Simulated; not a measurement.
**ScAl (Pm-3m): energy against the cell's spin moment**

```xyz
2
Lattice="3.3703 0.0000 0.0000 0.0000 3.3703 0.0000 0.0000 0.0000 3.3703" Properties=species:S:1:pos:R:3 pbc="T T T"
Sc    1.6852    1.6852    1.6852
Al    0.0000    0.0000    0.0000
```

Geometry: a structure from the Materials Project; nothing is relaxed.

The runs share PBE, 10×10×10 k mesh, Fermi–Dirac smearing of 0.03 eV. PAW means the program on its default frozen-core files; LAPW is all-electron LAPW. Site moments are integrated in spheres about the atoms, whose radii differ between the methods. Start moments of the first PAW run (μB): Sc1 1.

Each run fixes M = N↑ − N↓ with two Fermi levels; the holding field B = (E_F↑ − E_F↓)/2μB is the slope of the free energy against M over μB. Energies count from each method's free run. The held moment starts spread evenly over Sc1.

**Question.** Does the cell keep a net moment when the moments are free, and how does its energy change with a held moment?

**Answer.** The free run has no net moment (M = 0.00 μB). 
```tsv
M (μB/cell)	ΔF PAW (meV/cell)	ΔF LAPW (meV/cell)	B, PAW (T)	largest site moment, PAW (μB)	pressure, PAW (GPa)
0.00	0.0	0.0	–	0.00	0.6
0.20	+18.5	–	+2982	0.11	0.8
0.40	+66.2	+66.1	+5035	0.23	1.1
0.60	+131.4	–	+6293	0.33	1.6
0.90	+266.3	+266.0	+9004	0.48	2.4
1.20	+442.0	+441.7	+11443	0.61	3.4
1.60	+744.4	+744.4	+14814	0.76	4.8
```

Separate runs put a uniform field on the spins (g = 2):

```csv
field (T),M PAW (μB/cell),M LAPW (μB/cell)
500,0.040,0.040
1000,0.067,0.067
```

The runs typed with the search for lower states off end where their start leads. These are results for the start and cell typed. The real compound can order otherwise, in a larger cell, or not at all, since semilocal functionals at zero temperature often overstate magnetism.

Time and hardware: 19 timed runs behind this (inputs of 2 atoms) needed 1.4 to 22 s of wall time each (median 4.7 s), on one thread of Arm Neoverse V2. Launch command: `dft run input.yaml --threads 1 --pin off --max-ram 3072MiB --backend cpu --events-out ev --progress --plain --runs-dir out`. The hosts were shared, so the times are rough. The program was a development build.
